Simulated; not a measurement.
# Stiffness of ThAs from strained cells

```yaml
crystal:
  lattice:
    - [0.00000, 2.98600, 2.98600]
    - [2.98600, 0.00000, 2.98600]
    - [2.98600, 2.98600, 0.00000]
  atoms:
    - { symbol: Th, position: [0.00000, 0.00000, 0.00000] }
    - { symbol: As, position: [0.50000, 0.50000, 0.50000] }
```

Atoms are numbered in the order listed.

The cell is COD entry 9008741, as deposited and not checked against the literature; nothing was relaxed.

Spin–orbit coupling is left out, though it moves levels of the heavy atoms by tenths of an eV or more.

Method: DFT, PBE, all-electron LAPW, scalar-relativistic.

Sampling and basis: a Γ-centred 11×11×11 k mesh, Fermi–Dirac smearing of 0.08 eV, basis error target 1 meV/atom, no spin polarisation.

The unstrained cell is at 2.10 GPa. Large strains and very small stresses are left out. Each strain is applied once, with fractional coordinates held (clamped ions), and σ below is the change of stress, positive in tension. One finite strain gives stress–strain coefficients at this pressure with an error of the order of the strain times third-order constants, a few per cent for each per cent of strain. In a metal the k mesh adds noise of tens of per cent to soft shears.

(1) With xy engineering shear strain of -3 %, the run gives σxy = -0.73 GPa and γxy = 2εxy = -0.0300. Which stiffness follows?

(2) Estimate the stiffness probed by this change, and the stress that it gives: z strained by -1 % at fixed volume.

(3) Scaling the volume by 0.9700 and 1.0300 gives 5.64 GPa and -0.92 GPa. Combine this with the best C11 − C12 to estimate C11 and C12.

Results:

(1) C44 (clamped ions) = σxy/γxy = 24 GPa.

(2) σzz − σxx = -3.64 GPa and εzz − εxx = -0.0150, so C11 − C12 = (σzz − σxx)/(εzz − εxx) = 242 GPa.

(3) B = −ΔP/Δln V = 109.3 GPa = (C11 + 2 C12)/3; with C11 − C12 = 242.0 GPa, C11 = B + (2/3)(C11 − C12) = 271 GPa and C12 = B − (C11 − C12)/3 = 29 GPa.

Time and hardware: 5 timed runs behind this (inputs of 2 atoms) took 6.4 to 65 s of wall time each (median 18 s), on one thread of AMD EPYC 9R45 (Zen 5), where recorded. Some hosts were shared with other jobs. The program was a development build.
